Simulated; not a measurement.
Geometry optimisation: input, command and trajectory.

```yaml
crystal:
  lattice:
    - [-7.4103613276, 0.0, 0.0]
    - [-1.8525903319, -7.394013126, 0.0]
    - [-3.7051806638, 0.0, 7.3581440199]
  atoms:
    - { symbol: Zr, position: [0.1151667311, 0.7893330755, 0.875] }
    - { symbol: Zr, position: [0.8651667311, 0.7893330755, 0.375] }
    - { symbol: Zr, position: [0.6151667311, 0.7893330755, 0.875] }
    - { symbol: Zr, position: [0.3651667311, 0.7893330755, 0.375] }
    - { symbol: Zr, position: [0.6348332689, 0.2106669245, 0.625] }
    - { symbol: Zr, position: [0.3848332689, 0.2106669245, 0.125] }
    - { symbol: Zr, position: [0.1348332689, 0.2106669245, 0.625] }
    - { symbol: Zr, position: [0.8848332689, 0.2106669245, 0.125] }
    - { symbol: Si, position: [0.2859500274, 0.1061998905, 0.875] }
    - { symbol: Si, position: [0.0359500274, 0.1061998905, 0.375] }
    - { symbol: Si, position: [0.7859500274, 0.1061998905, 0.875] }
    - { symbol: Si, position: [0.5359500274, 0.1061998905, 0.375] }
    - { symbol: Si, position: [0.4640499726, 0.8938001095, 0.625] }
    - { symbol: Si, position: [0.2140499726, 0.8938001095, 0.125] }
    - { symbol: Si, position: [0.9640499726, 0.8938001095, 0.625] }
    - { symbol: Si, position: [0.7140499726, 0.8938001095, 0.125] }
    - { symbol: Si, position: [0.4373438473, 0.5006246109, 0.875] }
    - { symbol: Si, position: [0.1873438473, 0.5006246109, 0.375] }
    - { symbol: Si, position: [0.9373438473, 0.5006246109, 0.875] }
    - { symbol: Si, position: [0.6873438473, 0.5006246109, 0.375] }
    - { symbol: Si, position: [0.3126561527, 0.4993753891, 0.625] }
    - { symbol: Si, position: [0.0626561527, 0.4993753891, 0.125] }
    - { symbol: Si, position: [0.8126561527, 0.4993753891, 0.625] }
    - { symbol: Si, position: [0.5626561527, 0.4993753891, 0.125] }
    - { symbol: C, position: [0.7765968263, 0.6200575654, 0.1283634927] }
basis:
  ecutwfc: 420
  xc_grid: 2
kpoints:
  mp_grid: { grid: [4, 3, 4], shift: [0.0, 0.0, 0.0] }
hamiltonian:
  xc: pbe
scf:
  occupations: { method: gaussian, width: 0.1 }
output:
  forces: true
  stress: false
  eigenvalues: true
  write_density: true
  write_potential: true
  elf: true
  volumetric_format: npy
relax:
  adjacent_minimum: "off"
  f_tol: 0.02
  max_steps: 60
```

```bash
dft run input.yaml --threads 4 --pin off --max-ram 10240MiB --backend cpu --events-out ev --progress --plain --runs-dir out
```

Method: DFT PBE, scalar-relativistic, plane waves, PAW.

The cell holds a point defect: C interstitial, neutral.

Of 17 frames 8 are shown, positions in Å and forces in eV/Å; the SCF threshold varies from step to step.

```xyz
25
Lattice="-7.4104 0.0000 0.0000 -1.8526 -7.3940 0.0000 -3.7052 0.0000 7.3581" Properties=species:S:1:pos:R:3:forces:R:3 pbc="T T T" step=1 free_energy_over_end_meV_per_atom=51.00
Zr   -5.5578   -5.8363    6.4384   -0.3397    0.0175   -0.1901
Zr   -9.2630   -5.8363    2.7593   -0.3306    0.0209    0.1591
Zr   -9.2630   -5.8363    6.4384    0.2942    0.0338   -0.2143
Zr   -5.5578   -5.8363    2.7593    0.2865    0.0425    0.1839
Zr   -7.4104   -1.5577    4.5988   -0.0212    0.2250    0.0783
Zr   -3.7052   -1.5577    0.9198   -0.0542    0.1858   -0.0003
Zr   -3.7052   -1.5577    4.5988   -0.0019    0.2175   -0.0962
Zr   -7.4104   -1.5577    0.9198    0.0976    0.5027   -0.0147
Si   -5.5578   -0.7852    6.4384    0.0115    0.0234    0.0117
Si   -1.8526   -0.7852    2.7593    0.0138    0.0286    0.0131
Si   -9.2630   -0.7852    6.4384    0.0046   -0.0454   -0.0005
Si   -5.5578   -0.7852    2.7593    0.0001   -0.0372   -0.0076
Si   -7.4104   -6.6088    4.5988   -0.0027    0.0836    0.1068
Si   -3.7052   -6.6088    0.9198   -0.0263    0.0252   -0.0104
Si  -11.1155   -6.6088    4.5988    0.0012    0.0652   -0.0893
Si   -7.4104   -6.6088    0.9198    0.0004   -1.0112   -0.0099
Si   -7.4104   -3.7016    6.4384    0.0014   -0.0647   -0.1411
Si   -3.7052   -3.7016    2.7593    0.0018   -0.0652    0.1356
Si  -11.1155   -3.7016    6.4384   -0.0376    0.2281   -0.6645
Si   -7.4104   -3.7016    2.7593   -0.0386    0.3284    0.8435
Si   -5.5578   -3.6924    4.5988   -0.0086   -0.0885   -0.0289
Si   -1.8526   -3.6924    0.9198   -0.7535    0.1065   -0.0402
Si   -9.2630   -3.6924    4.5988    0.0060   -0.0868    0.0081
Si   -5.5578   -3.6924    0.9198    0.9059    0.1654   -0.0419
C    -7.3792   -4.5847    0.9445   -0.0102   -0.9009    0.0097
25
Lattice="-7.4104 0.0000 0.0000 -1.8526 -7.3940 0.0000 -3.7052 0.0000 7.3581" Properties=species:S:1:pos:R:3:forces:R:3 pbc="T T T" step=3 free_energy_over_end_meV_per_atom=39.63
Zr   -5.5868   -5.8265    6.4227    0.1827    0.0101    0.1023
Zr   -9.2907   -5.8242    2.7677    0.2045    0.0219   -0.1114
Zr   -9.2428   -5.8285    6.4204   -0.1789    0.0296    0.1102
Zr   -5.5389   -5.8253    2.7697   -0.1979    0.0329   -0.1147
Zr   -7.4118   -1.5247    4.6093    0.0149   -0.0184   -0.0174
Zr   -3.7020   -1.5311    0.9185    0.0047    0.0461    0.0004
Zr   -3.7048   -1.5291    4.5861    0.0115   -0.0102    0.0134
Zr   -7.4039   -1.5259    0.9185   -0.0076    0.0424   -0.0041
Si   -5.5520   -0.7624    6.4377   -0.0145    0.0008    0.0061
Si   -1.8476   -0.7603    2.7581   -0.0162    0.0157    0.0132
Si   -9.2658   -0.8237    6.4096   -0.0005    0.0850    0.1182
Si   -5.5603   -0.8212    2.7856    0.0001    0.0920   -0.1175
Si   -7.4138   -6.5880    4.5928    0.0017    0.0319   -0.1022
Si   -3.7107   -6.5858    0.9167    0.0033   -0.0243   -0.0125
Si  -11.1191   -6.5903    4.6026   -0.0012    0.0234    0.0964
Si   -7.4101   -6.7329    0.9182    0.0011   -0.0006   -0.0044
Si   -7.4085   -3.6917    6.4029   -0.0116    0.0152    0.0624
Si   -3.7030   -3.6914    2.7894   -0.0089    0.0157   -0.0555
Si  -11.1201   -3.6903    6.4271   -0.0374    0.1002   -0.0080
Si   -7.4153   -3.6785    2.7921   -0.0410    0.1012    0.0386
Si   -5.5573   -3.6862    4.5945   -0.0134    0.0135   -0.0154
Si   -1.8968   -3.6966    0.9171   -0.0801    0.1603   -0.0382
Si   -9.2672   -3.6866    4.6040    0.0200    0.0110   -0.0272
Si   -5.5001   -3.7000    0.9171    0.0993    0.1457   -0.0428
C    -7.3675   -4.7115    0.9640    0.0653   -0.9410    0.1103
25
Lattice="-7.4104 0.0000 0.0000 -1.8526 -7.3940 0.0000 -3.7052 0.0000 7.3581" Properties=species:S:1:pos:R:3:forces:R:3 pbc="T T T" step=6 free_energy_over_end_meV_per_atom=26.64
Zr   -5.5197   -5.7918    6.4763    0.0012    0.0213    0.0139
Zr   -9.2237   -5.7940    2.7147   -0.0174   -0.0065    0.0424
Zr   -9.2997   -5.7861    6.4686   -0.0024    0.0319    0.0218
Zr   -5.5901   -5.7931    2.7294    0.0205    0.0138    0.0320
Zr   -7.4086   -1.5214    4.6198    0.0109    0.0362    0.0149
Zr   -3.6818   -1.5032    0.9147   -0.0103    0.0044   -0.0204
Zr   -3.6982   -1.5305    4.5704    0.0043   -0.0040    0.0106
Zr   -7.4223   -1.5164    0.9185    0.0205   -0.0139    0.0097
Si   -5.5497   -0.7361    6.4247   -0.0091    0.0116   -0.0141
Si   -1.8437   -0.7219    2.7698    0.0051    0.0261    0.0072
Si   -9.2710   -0.8472    6.3844    0.0047   -0.0175   -0.0393
Si   -5.5656   -0.8484    2.8160   -0.0190   -0.0294    0.0375
Si   -7.4095   -6.5492    4.6004    0.0023   -0.0288    0.0012
Si   -3.7090   -6.5707    0.9111    0.0046    0.0128    0.0004
Si  -11.1125   -6.5547    4.6054    0.0081   -0.0386    0.0090
Si   -7.4013   -6.9187    0.9239    0.0065    0.2436    0.0083
Si   -7.4138   -3.6753    6.4271    0.0093    0.0106    0.0007
Si   -3.7058   -3.6831    2.7514    0.0104   -0.0057   -0.0103
Si  -11.1217   -3.6352    6.4568    0.0242    0.0208   -0.1996
Si   -7.4167   -3.6455    2.7204    0.0163   -0.0739   -0.0598
Si   -5.5625   -3.6760    4.5886    0.0303    0.0034    0.0357
Si   -1.8484   -3.6276    0.8996   -0.0344   -0.0440    0.0032
Si   -9.2608   -3.6774    4.5807   -0.0244    0.0097    0.0115
Si   -5.5769   -3.6301    0.9019    0.0245   -0.0357   -0.0040
C    -7.3836   -5.0792    1.0677   -0.0867   -0.1482    0.0873
25
Lattice="-7.4104 0.0000 0.0000 -1.8526 -7.3940 0.0000 -3.7052 0.0000 7.3581" Properties=species:S:1:pos:R:3:forces:R:3 pbc="T T T" step=8 free_energy_over_end_meV_per_atom=22.71
Zr   -5.5354   -5.7971    6.4579    0.0389   -0.0301    0.0153
Zr   -9.2649   -5.8144    2.7544    0.0742   -0.0963   -0.0694
Zr   -9.2825   -5.7859    6.4456    0.0437   -0.1036   -0.1437
Zr   -5.5794   -5.7930    2.7399   -0.0082   -0.0275   -0.0458
Zr   -7.4061   -1.5081    4.6152   -0.0266   -0.0987   -0.0410
Zr   -3.6852   -1.5000    0.9008   -0.0266    0.0015    0.0155
Zr   -3.6937   -1.5303    4.5570   -0.0134   -0.0528   -0.0136
Zr   -7.4159   -1.5218    0.9115    0.0371    0.0608   -0.0378
Si   -5.5475   -0.7456    6.4260    0.0126    0.0087   -0.0282
Si   -1.8414   -0.7102    2.7575   -0.0330    0.0080    0.0162
Si   -9.2707   -0.8672    6.3910    0.0236    0.0513    0.0330
Si   -5.5710   -0.8508    2.8034    0.0124    0.0181   -0.0573
Si   -7.4105   -6.5648    4.6000    0.0061    0.0374    0.0934
Si   -3.7090   -6.5595    0.9001   -0.0292   -0.0151    0.0374
Si  -11.1227   -6.5894    4.6260   -0.0017    0.0281   -0.0306
Si   -7.4112   -6.8674    0.9190    0.0143    0.4716    0.0882
Si   -7.4022   -3.6616    6.4189   -0.0314   -0.0051   -0.0172
Si   -3.6935   -3.6880    2.7159   -0.0017    0.0222    0.0071
Si  -11.0971   -3.6217    6.3625    0.0110   -0.0660    0.1090
Si   -7.3935   -3.6400    2.7230    0.0226   -0.0186   -0.0868
Si   -5.5486   -3.6724    4.5799   -0.0314    0.0102   -0.0262
Si   -1.7961   -3.6618    0.8711    0.0730   -0.0579   -0.0232
Si   -9.2500   -3.6737    4.5584    0.0060    0.0249    0.0350
Si   -5.5642   -3.6388    0.8665    0.1951    0.0517   -0.0203
C    -7.5045   -5.0493    1.3404   -0.3675   -0.2228    0.1909
25
Lattice="-7.4104 0.0000 0.0000 -1.8526 -7.3940 0.0000 -3.7052 0.0000 7.3581" Properties=species:S:1:pos:R:3:forces:R:3 pbc="T T T" step=10 free_energy_over_end_meV_per_atom=11.51
Zr   -5.5580   -5.8178    6.4344   -0.0197   -0.0332   -0.0833
Zr   -9.3334   -5.8707    2.8115   -0.3719   -0.2711    0.2434
Zr   -9.2405   -5.8232    6.3735   -0.1922    0.0544    0.1834
Zr   -5.5763   -5.7787    2.7142   -0.0651    0.0120   -0.0978
Zr   -7.4091   -1.5288    4.5896   -0.0319   -0.0877   -0.0178
Zr   -3.6911   -1.5049    0.8936    0.1123   -0.0619    0.0388
Zr   -3.6948   -1.5578    4.5561   -0.0231    0.0259    0.0306
Zr   -7.3852   -1.5020    0.8924    0.0432    0.0295   -0.0553
Si   -5.5433   -0.7679    6.4177    0.0215   -0.0096   -0.0228
Si   -1.8582   -0.7195    2.7477   -0.0647   -0.0467   -0.0022
Si   -9.2581   -0.8453    6.3984   -0.0222    0.0405   -0.0456
Si   -5.5596   -0.8237    2.7686    0.0439    0.1091   -0.0446
Si   -7.3925   -6.5785    4.6027    0.0884   -0.1148   -0.1436
Si   -3.7183   -6.5701    0.8920    0.0109   -0.0579   -0.0013
Si  -11.1560   -6.6111    4.6270   -0.1335   -0.0072    0.0253
Si   -7.4108   -6.7292    0.9092    0.0324    0.4603   -0.0341
Si   -7.3919   -3.6628    6.3989   -0.0115   -0.0966   -0.0723
Si   -3.6680   -3.6851    2.6997    0.0172   -0.0082    0.0495
Si  -11.0619   -3.6604    6.3663   -0.0005   -0.0124    0.0351
Si   -7.3430   -3.5861    2.7237    0.3489    0.1931    0.0680
Si   -5.5383   -3.6767    4.5718    0.0269   -0.0127    0.0057
Si   -1.7295   -3.6947    0.8467    0.1356   -0.0270    0.0384
Si   -9.2389   -3.6730    4.5579   -0.0512    0.0161    0.0383
Si   -5.4653   -3.6280    0.8316    0.0568   -0.0177    0.0525
C    -7.7748   -5.0169    1.6172    0.0495   -0.0765   -0.1882
25
Lattice="-7.4104 0.0000 0.0000 -1.8526 -7.3940 0.0000 -3.7052 0.0000 7.3581" Properties=species:S:1:pos:R:3:forces:R:3 pbc="T T T" step=12 free_energy_over_end_meV_per_atom=3.45
Zr   -5.6147   -5.8447    6.3744   -0.0821   -0.0507   -0.0496
Zr   -9.4350   -6.0060    2.8070    0.3432    0.6669    0.0419
Zr   -9.2721   -5.8412    6.3789   -0.0525   -0.0237   -0.0674
Zr   -5.5624   -5.7869    2.6982   -0.1672   -0.0097   -0.1493
Zr   -7.4234   -1.5621    4.5686   -0.0700   -0.0071    0.0382
Zr   -3.6729   -1.5568    0.8790    0.0746    0.1030    0.1151
Zr   -3.7153   -1.5654    4.5565    0.0046    0.0061    0.0401
Zr   -7.3725   -1.4450    0.8686    0.0418   -0.2599   -0.1745
Si   -5.5620   -0.8108    6.3956    0.0293    0.0198   -0.0069
Si   -1.8873   -0.7851    2.7327   -0.0976   -0.1030   -0.1451
Si   -9.2591   -0.8070    6.4196    0.0038   -0.0290   -0.0818
Si   -5.5446   -0.7577    2.7009    0.1273    0.0889   -0.0558
Si   -7.4140   -6.6440    4.5721   -0.1089    0.0597   -0.1245
Si   -3.7381   -6.6229    0.8674   -0.1329   -0.0129    0.0589
Si  -11.2080   -6.6534    4.6241    0.0294    0.0359    0.0063
Si   -7.4518   -6.4728    0.9060   -0.0439    0.1057    0.0582
Si   -7.3948   -3.7018    6.3659    0.0218   -0.0422   -0.1059
Si   -3.6354   -3.7067    2.6972    0.0420    0.0299    0.0554
Si  -11.0753   -3.6704    6.3819    0.0374    0.0028    0.0392
Si   -7.0479   -3.4330    2.6871    0.0259    0.0449    0.1302
Si   -5.5020   -3.6932    4.5913   -0.0285   -0.0657    0.0757
Si   -1.6765   -3.7573    0.8755   -0.0547   -0.0058    0.0084
Si   -9.2859   -3.6901    4.5967    0.0608   -0.1069   -0.1376
Si   -5.4185   -3.6415    0.8099   -0.0238   -0.0448    0.0071
C    -7.8275   -4.8571    1.8874    0.0208   -0.4019    0.4230
25
Lattice="-7.4104 0.0000 0.0000 -1.8526 -7.3940 0.0000 -3.7052 0.0000 7.3581" Properties=species:S:1:pos:R:3:forces:R:3 pbc="T T T" step=15 free_energy_over_end_meV_per_atom=0.13
Zr   -5.6415   -5.8568    6.3698    0.0990    0.0373    0.0278
Zr   -9.4679   -5.9494    2.7954   -0.0571   -0.0186    0.0070
Zr   -9.2904   -5.8482    6.3659    0.0334   -0.0040   -0.0196
Zr   -5.5644   -5.7726    2.6824    0.0560   -0.0901    0.0010
Zr   -7.4340   -1.5531    4.5575    0.0240    0.0173    0.0115
Zr   -3.6777   -1.5375    0.8691   -0.0623   -0.0356    0.0104
Zr   -3.7165   -1.5686    4.5520   -0.0464   -0.0044    0.0318
Zr   -7.3721   -1.4845    0.8490   -0.0497    0.0036   -0.0151
Si   -5.5664   -0.8080    6.3790    0.0016   -0.0019   -0.0147
Si   -1.8868   -0.8051    2.7142   -0.0241   -0.0070   -0.0092
Si   -9.2647   -0.7982    6.4088   -0.0172   -0.0056    0.0059
Si   -5.5385   -0.7408    2.6793    0.0127   -0.0063   -0.0273
Si   -7.4432   -6.6362    4.5404   -0.0118   -0.0075    0.0309
Si   -3.7604   -6.6390    0.8626   -0.0379    0.0038    0.0048
Si  -11.2216   -6.6604    4.6136    0.0131    0.0036   -0.0195
Si   -7.4806   -6.4245    0.9135    0.0186   -0.0599   -0.0563
Si   -7.4065   -3.6993    6.3341    0.0167   -0.0113    0.0118
Si   -3.6265   -3.6868    2.6860    0.0040    0.0349    0.0062
Si  -11.0746   -3.6857    6.3857    0.0028    0.0094    0.0269
Si   -6.9861   -3.4093    2.7008    0.0384    0.1310    0.0299
Si   -5.4919   -3.6948    4.6186   -0.0254   -0.0052    0.0168
Si   -1.6411   -3.8087    0.9402   -0.0127    0.0182   -0.0489
Si   -9.2815   -3.7000    4.5820   -0.0255    0.0091   -0.0117
Si   -5.4023   -3.6501    0.7969    0.0216   -0.0025    0.0108
C    -7.7593   -4.8952    2.0454    0.0282   -0.0083   -0.0116
25
Lattice="-7.4104 0.0000 0.0000 -1.8526 -7.3940 0.0000 -3.7052 0.0000 7.3581" Properties=species:S:1:pos:R:3:forces:R:3 pbc="T T T" step=17 free_energy_over_end_meV_per_atom=0.00
Zr   -5.6325   -5.8558    6.3724   -0.0071   -0.0022    0.0003
Zr   -9.4686   -5.9482    2.7908   -0.0085    0.0028    0.0007
Zr   -9.2876   -5.8478    6.3623   -0.0032    0.0057   -0.0006
Zr   -5.5602   -5.7789    2.6841    0.0052    0.0015   -0.0015
Zr   -7.4347   -1.5509    4.5585    0.0022   -0.0052   -0.0047
Zr   -3.6846   -1.5396    0.8685    0.0038    0.0031    0.0009
Zr   -3.7240   -1.5677    4.5547    0.0076   -0.0039    0.0025
Zr   -7.3787   -1.4836    0.8477    0.0048    0.0026   -0.0031
Si   -5.5708   -0.8066    6.3791    0.0008   -0.0047   -0.0026
Si   -1.8928   -0.8082    2.7134   -0.0001    0.0018   -0.0004
Si   -9.2694   -0.8004    6.4079   -0.0015   -0.0027    0.0038
Si   -5.5413   -0.7401    2.6774   -0.0024   -0.0018    0.0000
Si   -7.4420   -6.6352    4.5418   -0.0023    0.0005   -0.0001
Si   -3.7637   -6.6393    0.8610   -0.0032    0.0003    0.0058
Si  -11.2179   -6.6630    4.6114    0.0024    0.0013   -0.0062
Si   -7.4748   -6.4283    0.9118   -0.0044   -0.0030   -0.0033
Si   -7.4032   -3.7010    6.3353   -0.0031    0.0022    0.0003
Si   -3.6265   -3.6828    2.6887    0.0040   -0.0025   -0.0035
Si  -11.0722   -3.6843    6.3890    0.0007    0.0026    0.0063
Si   -6.9782   -3.4018    2.6998   -0.0006    0.0033    0.0026
Si   -5.4949   -3.6963    4.6226    0.0008    0.0023    0.0037
Si   -1.6407   -3.8076    0.9367   -0.0012    0.0035    0.0068
Si   -9.2856   -3.6970    4.5808    0.0027   -0.0047   -0.0018
Si   -5.3991   -3.6546    0.7977    0.0028   -0.0005   -0.0027
C    -7.7528   -4.8938    2.0492   -0.0001   -0.0020   -0.0032
```

It took 5.5 min on 4 threads of Intel(R) Xeon(R) 6975P-C (Granite Rapids), with other jobs on the host, peak memory 1.8 GiB.